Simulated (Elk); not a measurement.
An Elk run on ZrTi with settings drawn from a wide range, so not all are converged; totals and levels move with the basis, and no second program has checked them. The calculation used Elk 11.2.3 with local patches, DFT, Wu-Cohen GGA, all-electron APW+lo, Dirac cores, scalar-relativistic bands. Elk's input is in atomic units.

Command: `OMP_NUM_THREADS=1 elk` The run took 2.2 min on 1 thread of Arm Neoverse N1, on a shared host, peak memory 0.05 GiB.

```
tasks
  0
  110
  115
  21

xctype
  26

rgkmax
  7

gmaxvr
  12

lmaxapw
  7

lmaxo
  6

lmaxi
  4

nrmtscf
  2.5

nempty
  8

epspot
  1e-05

epsengy
  1e-05

maxscl
  60

swidth
  0.001

stype
  1

lradstp
  4

mixtype
  1

hmaxvr
  4

nxlo
  1

tforce
  .false.

lorbcnd
  .true.

autolinengy
  .true.

sppath
  './'

avec
  5.83571582782 0.00000000000 0.00000000000
  -2.91785791390 5.05387815614 0.00000000000
  0.00000000000 0.00000000000 9.23592822178

atoms
  2
  'Zr.in'
  1
  0.000000000000 0.000000000000 0.000000000000   0.000 0.000 0.000
  'Ti.in'
  1
  0.333333333333 0.666666666667 0.500000000000   0.000 0.000 0.000

ngridk
  6 6 4

plot1d
  9 30
  0.0000000000 0.0000000000 0.0000000000
  0.5000000000 -0.0000000000 0.0000000000
  0.3333333333 0.3333333333 0.0000000000
  0.0000000000 0.0000000000 0.0000000000
  0.0000000000 0.0000000000 0.5000000000
  0.5000000000 -0.0000000000 0.5000000000
  0.3333333333 0.3333333333 0.5000000000
  0.0000000000 0.0000000000 0.5000000000
  0.5000000000 -0.0000000000 0.5000000000
```

Muffin-tin radii in the species files: Ti 2.40, Zr 2.60 bohr.

Structure from Materials Project entry mp-1215200 (possibly hypothetical), not relaxed further. The listed cell was then made from it by scaling, straining or moving an atom.

Task: What does the run give?

Result: It did not converge (60 SCF iterations).
```
Warning(gndstate): failed to reach self-consistency after 60 loops
```
